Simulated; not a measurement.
The cell is a 12-atom cell of H6PbCNCl3 (Pm) from a materials database; cell and atoms were relaxed with r2SCAN+rVV10. Space group Pm (No. 6), monoclinic; a = 5.674 Å, b = 5.609 Å, c = 5.740 Å, β = 92.0° in the conventional setting, 15.21 Å³ an atom. H has 1 C at 1.09 Å; H has 1 N at 1.03 Å and 1 Cl at 2.30 Å; H has 1 N at 1.02 Å and 1 Cl at 2.59 Å; Pb has 6 Cl at 2.82–2.93 Å; C has 3 H at 1.09 Å and 1 N at 1.49 Å; N has 3 H at 1.02–1.03 Å and 1 C at 1.49 Å; Cl has 2 H at 2.30 Å and 2 Pb at 2.84–2.93 Å (further sites aren't listed).

```
H Pb C N Cl
1.0
     5.67324    0.00000    0.09944
     0.00000    5.60900    0.00000
     0.09946    0.00000    5.73936
H Pb C N Cl
6 1 1 1 3
Direct
  0.94568 0.50000 0.75574
  0.80462 0.34042 0.99026
  0.80462 0.65958 0.99026
  0.22773 0.35106 0.02673
  0.22773 0.64894 0.02673
  0.10089 0.50000 0.24495
  0.48378 0.00000 0.49292
  0.90355 0.50000 0.94184
  0.12822 0.50000 0.06776
  0.43470 0.00000 0.98703
  0.43804 0.50000 0.53686
  0.97879 0.00000 0.43431
```

The questions ask for values computed with a PAW code on this geometry. The values are computed, non-magnetic, and not measurements.

Given (4×4×4 mesh): The r2SCAN gap is indirect, 2.80 eV (E to k = (0.427, 0.427, -0.469)), below the direct gap of 2.88 eV at E.

Question: How does the gap change from r2SCAN to PBE+SOC (4×4×4)?

Answer: The PBE+SOC gap is indirect, 1.32 eV (E to k = (0.427, 0.427, -0.469)), below the direct gap of 1.35 eV at E. The gap differs by -1.48 eV from r2SCAN's.

Question: What does HSE06 give for the gap (4×4×4 mesh)?

Answer: The HSE06 gap is indirect, 3.15 eV (E to k = (0.427, 0.427, -0.469)), below the direct gap of 3.24 eV at E. The gap differs by +0.35 eV from r2SCAN's.

Question: How does the gap change from r2SCAN to PBE0 (4×4×4)?

Answer: PBE0 gives an indirect gap of 3.81 eV, from E to k = (0.427, 0.427, -0.469); the least direct gap is 3.90 eV at E. The gap differs by +1.01 eV from r2SCAN's.

Only the levels marked +SOC include spin-orbit coupling.

Where an edge lies off the special points, it is a point of the mesh or the k point where a search put PBE's edge or least direct gap, reused for the other functionals, whose own edges may lie a little apart.

Coordinates of k points refer to the reciprocal vectors of the primitive cell of the runs.

The meshes of the hybrids are coarse, so their gaps aren't converged to the digits shown.

PBE's own run along the path (2.48 eV) came before the search for the edges and missed one, so it isn't listed.

Time and hardware: 7 timed runs behind this (inputs of 12 atoms) took 23 s to 2 min of wall time each (median 58 s), on one NVIDIA H100 GPU, with 2 threads of AMD EPYC 7R13 (Zen 3). Of these: PBE band structure, 24 s; r2SCAN single point, 38 s; r2SCAN+rVV10 relaxation, 58 s; PBE0 single point, 1.7 min; HSE06 single point, 2 min. The times give a sense of scale, and aren't a controlled comparison. The hosts were shared, so the times are rough. The program was a development build.
